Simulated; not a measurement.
Input and command of a plane-wave DFT calculation:

```yaml
crystal:
  lattice:
    - [0.0, 2.6256264292, 2.8881890721]
    - [2.6256264292, 0.0, 2.8881890721]
    - [2.6256264292, 2.6256264292, 0.0]
  atoms:
    - { symbol: Ca, position: [0.0, 0.0, 0.0] }
    - { symbol: F, position: [0.25, 0.25, 0.25] }
    - { symbol: F, position: [0.75, 0.75, 0.75] }
basis:
  ecutwfc: 420
kpoints:
  mp_grid: { grid: [8, 8, 8] }
hamiltonian:
  xc: pbesol
scf:
  occupations: { method: gaussian, width: 0.05 }
output:
  forces: true
  stress: true
  eigenvalues: true
```

```bash
dft run input.yaml --threads 1 --pin off --max-ram 2560MiB --backend cpu --events-out ev --progress --plain --runs-dir out
```

Processor: AMD EPYC 9R45 96-Core Processor (Zen 5), 1 thread, on a host shared with other jobs.

Task: How long does it run, and how much memory does it take?

Result: About 0.65 s on 1 thread of AMD EPYC 9R45 96-Core Processor (Zen 5), on a shared host, peak memory 0.37 GiB. It solves 16 bands at 59 k points (the mesh reduced by the symmetry that the task leaves, which can be less than the crystal's) with about 789 plane waves, in 6 SCF iterations.
